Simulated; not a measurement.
**SrPd: a fit and a missing row**

SrPd, Cmcm, a = 4.279 Å, b = 11.399 Å, c = 4.551 Å. The structure is a Materials Project entry; whether it is the stable form wasn't checked. The program: PBE, PAW, 420 eV, Γ-centred 10×10×10 mesh on 4 atoms, Gaussian smearing 0.10 eV; no spin polarisation. Shape and atoms are relaxed at each volume; pressure is positive in compression.

```tsv
V (Å³/atom)	P (GPa)
24.422	6.62
25.255	4.54
26.087	2.77
26.920	1.27
27.752	0.00
28.585	?
29.417	-1.96
30.528	-2.90
```

Problem. Take V0 = 27.752 Å³/atom, fit the third-order Birch–Murnaghan form to the other rows, and predict the missing pressure.

Solution. With the Eulerian strain f = ½[(V0/V)^(2/3) − 1] and y = P/[3f(1 + 2f)^(5/2)], the form is the line y = B0 + 1.5 B0 (B0′ − 4) f. Rows (f, y): 0.04448, 40.1; 0.03244, 39.9; 0.02105, 39.6; 0.01025, 39.3; -0.01905, 37.8; -0.03079, 36.8. Means f = 0.009730, y = 38.917; Σ(Δf)² = 0.004322, ΣΔfΔy = 0.1893; the slope is their ratio. y = 38.49 + 43.80 f GPa, so B0 = 38.5 GPa and B0′ = 4 + 2 × (43.80)/(3 × 38.49) = 4.76. At V = 28.585, f = -0.00976, y = 38.06 and P = -1.06 GPa. The run gave -1.07 GPa, so the fit is 0.01 GPa too high, within the rms miss on the fitted rows (0.03 GPa).

Cost: 8 runs of about 16 core-minutes in all, on AMD EPYC 7R13 Processor (Zen 3) (shared hosts).